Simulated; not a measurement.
A plane-wave DFT run (scalar-relativistic PAW potentials unless the input names others): input and command.

```yaml
crystal:
  lattice:
    - [4.445418753, -1.6416799467, 0.0062518991]
    - [4.445418753, 1.6416799467, 0.0062518991]
    - [-3.6740993844, 0.0, 6.6151219824]
  atoms:
    - { symbol: Nb, position: [0.8404092304, 0.8404092304, 0.7996352439] }
    - { symbol: Nb, position: [0.1595907696, 0.1595907696, 0.2003647561] }
    - { symbol: P, position: [0.5968822513, 0.5968822513, 0.8997961645] }
    - { symbol: P, position: [0.4031177487, 0.4031177487, 0.1002038355] }
    - { symbol: P, position: [0.1339083506, 0.1339083506, 0.5259732093] }
    - { symbol: P, position: [0.8660916494, 0.8660916494, 0.4740267907] }
basis:
  ecutwfc: 420
kpoints:
  mp_grid: { grid: [12, 11, 7] }
hamiltonian:
  xc: pbesol
scf:
  occupations: { method: gaussian, width: 0.1 }
  max_iter: 80
output:
  forces: true
  eigenvalues: true
  stress: true
```

```bash
dft run input.yaml --threads 1 --pin off --max-ram 2560MiB --backend cpu --events-out ev --progress --plain --runs-dir out
```

Abridged log:
```
Warning: crystal.symmetry: narrowed to the stabiliser of the k-point mesh — unitary ops 4 → 2; excluded 2 operations that carry a point of the 12×11×7 mesh (shift [0, 0, 0]) off the mesh (the run samples exactly the mesh kpoints.mp_grid names, as under crystal.symmetry.detect: false, and its converged state has the mesh's symmetry, not the crystal's; ε∞, the Born charges and the force constants of a linear response (`dielectric:` by the response, `phonons.method: dfpt`) are averaged over those of the crystal's operations that the state keeps within a tolerance, where `mesh_tensors`, `unaverage ...
Basis set: ecut = 420 eV, 1891 PW (Γ), exchange–correlation on 64×64×108 points (8 copies of the dense FFT grid, shifted against one another)
Bands: 29, of which v1, the nominal top of the filled ones, is band 23 counted from 1 (22 counted from 0)
Symmetry: 2 space group operations
k-points: 463 of 924
SCF iter   1: F=—  HF=-11955.808222 eV  |F-HF|=—  |Δ(HF+E_count)|=         —  Δρ=6.23e-3  dr2=4.17e-2  ethr=1.77e-3  ⟨swp⟩=6.0  Hψ=65648  notcnv=0
SCF iter   2: F=—  HF=-11955.806341 eV  |F-HF|=—  |Δ(HF+E_count)|=   1.88e-3  Δρ=3.50e-3  dr2=1.39e-2  ethr=9.06e-5  ⟨swp⟩=1.0  Hψ=17135  notcnv=0
SCF iter   3: F=—  HF=-11955.805404 eV  |F-HF|=—  |Δ(HF+E_count)|=   9.37e-4  Δρ=3.14e-4  dr2=3.25e-4  ethr=3.03e-5  ⟨swp⟩=2.2  Hψ=17190  notcnv=0
SCF iter   4: F=—  HF=-11955.805349 eV  |F-HF|=—  |Δ(HF+E_count)|=   5.48e-5  Δρ=1.13e-4  dr2=2.82e-5  ethr=7.06e-7  ⟨swp⟩=2.2  Hψ=18060  notcnv=0
SCF iter   5: F=—  HF=-11955.805343 eV  |F-HF|=—  |Δ(HF+E_count)|=   6.47e-6  Δρ=2.16e-5  dr2=7.65e-7  ethr=6.12e-8  ⟨swp⟩=2.1  Hψ=17131  notcnv=0
SCF iter   6: F=-11955.805343 eV  HF=-11955.805343 eV  |F-HF|=1.56e-8  |Δ(HF+E_count)|=   8.62e-8  Δρ=4.90e-6  dr2=3.78e-8  ethr=2.17e-10  ⟨swp⟩=9.1  Hψ=62131  notcnv=0
SCF 1 converged in 6 iterations: F = -11955.805343 eV  dr2 = 3.78e-8
SCF converged after 6 iterations
Free energy (F): -11955.805343 eV
Harris-Foulkes:  -11955.805343 eV  (|F-HF|=1.56e-8)
Internal energy: -11955.803183 eV  (E = F + TS)
E sigma→0 (E₀):  -11955.804263 eV
Entropy (-TS):   -0.002160 eV (-0.360 meV/atom)
Fermi energy:    12.759107 eV
--- Forces (eV/Å), atoms counted from 1 ---
  atom   1  Nb     0.03613810    -0.00501510     0.04115137
  atom   2  Nb    -0.03613810     0.00501510    -0.04115137
  atom   3  P     -0.03430523    -0.00058580     0.03874870
  atom   4  P      0.03430523     0.00058580    -0.03874870
  atom   5  P      0.09795730     0.00330071     0.02542899
  atom   6  P     -0.09795730    -0.00330071    -0.02542899
--- Stress (GPa, compression-positive) ---
       -4.625135      -0.006929      -0.007449
       -0.006929      -4.853154      -0.011746
       -0.007449      -0.011746      -4.953829
  P = ⅓ Tr σ = -4.8107 GPa (-48.107 kbar)
```

One setting here is unusual or wrong in general: a mesh that breaks the symmetry (kpoints.mp_grid.grid: [12, 12, 6] → [12, 11, 7]). For this cell it did little harm to the result: the run converged in 6 SCF iterations (reference: 6) with an energy at zero smearing 0.17 meV/atom above the reference's, pressure -4.81 GPa, largest force 0.101 eV/Å, no gap on the mesh. The program drops the symmetry operations that the mesh breaks, which leaves more k-points to solve, 463 here. A reference run from the same start on usual settings converged with pressure -4.81 GPa, largest force 0.101 eV/Å, no gap on the mesh.

Time: 25 s on 1 thread of AMD EPYC 9R45 96-Core Processor (Zen 5) (shared host), peak memory 1.1 GiB.